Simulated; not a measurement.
Input and command of a calculation (plane waves; scalar-relativistic PAW potentials unless the input names others):

```yaml
crystal:
  lattice:
    - [0.0, 3.284946, 3.284946]
    - [3.284946, 0.0, 3.284946]
    - [3.284946, 3.284946, 0.0]
  atoms:
    - { symbol: Na, position: [0.0, 0.0, 0.0] }
    - { symbol: I, position: [0.5, 0.5, 0.5] }
basis:
  ecutwfc: 420
kpoints:
  mp_grid: { grid: [6, 6, 6] }
hamiltonian:
  xc: pbe
scf:
  occupations: { method: gaussian, width: 0.05 }
  max_iter: 75
output:
  forces: true
  eigenvalues: true
  stress: true
magnetization:
  spin_polarized: "yes please"
```

```bash
dft run input.yaml --threads 1 --pin off --max-ram 1228MiB --backend cpu --events-out ev --progress --plain --runs-dir out
```

Task: What will the program do with this input?

Result: The program refuses it, because of a value of the wrong type (magnetization.spin_polarized: not typed → "yes please"). Without that key it is accepted.

Abridged log:
```
Error: YAML parse error: error: line 23 column 19: invalid boolean (strict mode expects true/false)
  --> <input>:23:19
   |
21 |   stress: true
22 | magnetization:
23 |   spin_polarized: "yes please"
   |                   ^ invalid boolean (strict mode expects true/false)
```